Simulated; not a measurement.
## LaSb: one input, then a changed one

The cell is COD entry 1537613, as deposited and not checked against the literature; nothing was relaxed.

First run: DFT, r2SCAN, all-electron LAPW, scalar-relativistic.

Command: `dft run input.yaml --threads 1 --pin off --max-ram 2048MiB --backend cpu --events-out ev --progress --plain --runs-dir out` The run took about 30 s on 1 thread of a shared machine.

```yaml
crystal:
  lattice:
    - [0.0, 3.245, 3.245]
    - [3.245, 0.0, 3.245]
    - [3.245, 3.245, 0.0]
  atoms:
    - { symbol: La, position: [0.0, 0.0, 0.0] }
    - { symbol: Sb, position: [0.5, 0.5, 0.5] }
kpoints:
  mp_grid: { grid: [10, 10, 10] }
  band_path:
    path:
      - [0.0, 0.0, 0.0]
      - [0.5, 0.0, 0.5]
      - [0.625, 0.25, 0.625]
      - [0.375, 0.375, 0.75]
      - [0.0, 0.0, 0.0]
      - [0.5, 0.5, 0.5]
      - [0.5, 0.25, 0.75]
      - [0.5, 0.0, 0.5]
    npoints: 5
scf:
  occupations: { method: fermi_dirac, width: 0.05 }
hamiltonian:
  xc: r2scan
  pseudopotentials: { kind: all_electron, lapw: { basis_error: 0.001 } }
output:
  forces: true
  stress: true
  eigenvalues: true
```

Result: converged; pressure 2.00 GPa; no gap on the k mesh; 10 SCF iterations.

No spin–orbit coupling, which matters for the heavy atoms here.

The input is then changed:

```diff
@@ -7,6 +7,7 @@
     - { symbol: La, position: [0.0, 0.0, 0.0] }
     - { symbol: Sb, position: [0.5, 0.5, 0.5] }
+  symmetry: { detect: false }
 kpoints:
-  mp_grid: { grid: [10, 10, 10] }
+  mp_grid: { grid: [5, 5, 5] }
   band_path:
     path:
```

Q: Predict the outcome of the changed run.

A: It converged; pressure 2.04 GPa; no gap on the k mesh; 7 SCF iterations.

The results part of its log:

```
SCF 1 converged in 7 iterations: F = -407532.471522 eV  dr2 = 1.71e-8
NSCF: frozen V_eff on 36 k-points
SCF converged after 7 iterations
Free energy (F): -407532.471522 eV
Harris-Foulkes:  -407532.471521 eV  (|F-HF|=7.20e-8)
Internal energy: -407532.467601 eV  (E = F + TS)
E sigma→0 (E₀):  -407532.469561 eV
Entropy (-TS):   -0.003920 eV (-1.960 meV/atom)
Fermi energy:    12.465820 eV
--- Per-component energies (eV) ---
  E_band       = -3417.019329
  E_kinetic    = 432725.844534
  E_xc         = -10249.943987
  E_electrostatic = -830008.368148  (all electrons and nuclei)
  E_smearing   = -0.003920  (= −TS)
  E_closure    = 0.000000  (closes the sum)
  Σ components = -407532.471522   (vs F -407532.471522, Δ=0.00e0)
  Basis errors (estimates in eV, not in F): energy 7.2e-4 per atom: plane waves 6.7e-4 (4.9e-4 summed), levels above the bands 5.0e-24, relativity 2.9e-7, radial functions 5.3e-5, core shells 8.0e-11; eigenvalues (radial functions only) 1.2e-6; not estimated: angular momenta, meshes, grids; target (lapw.basis_error) 1.0e-3; muffin-tin radii Sb 1.652 Å, La 1.593 Å
--- Forces (eV/Å), atoms counted from 1 ---
  atom   1  La    -0.00000000    -0.00000000    -0.00000000
  atom   2  Sb    -0.00000000     0.00000000     0.00000000
  max |Σ_I F_I| component: 9.31e-14 eV/Å
--- Stress (GPa, compression-positive) ---
        2.042579      -0.000000      -0.000000
       -0.000000       2.042580      -0.000001
       -0.000000      -0.000001       2.042589
  P = ⅓ Tr σ = 2.0426 GPa (20.426 kbar)
--- Band table (eV; the first three rows and the last of 63) ---
  k-point 0: bands = ["-252.6749", "-184.8109", "-184.8109", "-184.8109", "-134.0601", "-86.4127", "-86.4127", "-86.4127", "-86.3900", "-86.3900", "-85.9313", "-85.9313", "-85.9313", "-21.2070", "-15.8868", "-15.8868", "-15.8557", "-15.8557", "-15.8557", "-4.4002", "-4.4002", "-4.4002", "3.1225", "12.6112", "12.6112", "12.6112", "13.9359", "13.9359", "13.9359", "14.5565", "14.5565", "14.8006"]
  k-point 1: bands = ["-252.6749", "-184.8109", "-184.8109", "-184.8109", "-134.0601", "-86.4127", "-86.4127", "-86.4127", "-86.3900", "-86.3900", "-85.9313", "-85.9313", "-85.9313", "-21.2000", "-15.8876", "-15.8876", "-15.8555", "-15.8550", "-15.8550", "-4.5290", "-4.4008", "-4.4008", "3.5429", "11.0641", "11.6287", "11.6287", "14.1040", "14.3549", "14.3549", "14.9886", "14.9886", "15.0373"]
  k-point 2: bands = ["-252.6749", "-184.8109", "-184.8109", "-184.8109", "-134.0601", "-86.4127", "-86.4127", "-86.4127", "-86.3900", "-86.3900", "-85.9313", "-85.9313", "-85.9312", "-21.1888", "-15.8890", "-15.8890", "-15.8551", "-15.8540", "-15.8540", "-4.7230", "-4.4016", "-4.4016", "4.3399", "9.3780", "10.7666", "10.7666", "14.5255", "14.8614", "14.8614", "15.0936", "15.0936", "15.1586"]
  k-point 62: bands = ["-252.6749", "-184.8109", "-184.8109", "-184.8109", "-134.0601", "-86.4127", "-86.4127", "-86.4127", "-86.3900", "-86.3900", "-85.9313", "-85.9313", "-85.9313", "-21.1858", "-15.8886", "-15.8851", "-15.8547", "-15.8539", "-15.8534", "-4.6940", "-4.4888", "-4.4199", "4.2845", "9.5955", "10.8248", "10.8521", "14.5733", "14.7945", "14.8651", "15.0498", "15.0928", "15.1586"]
```
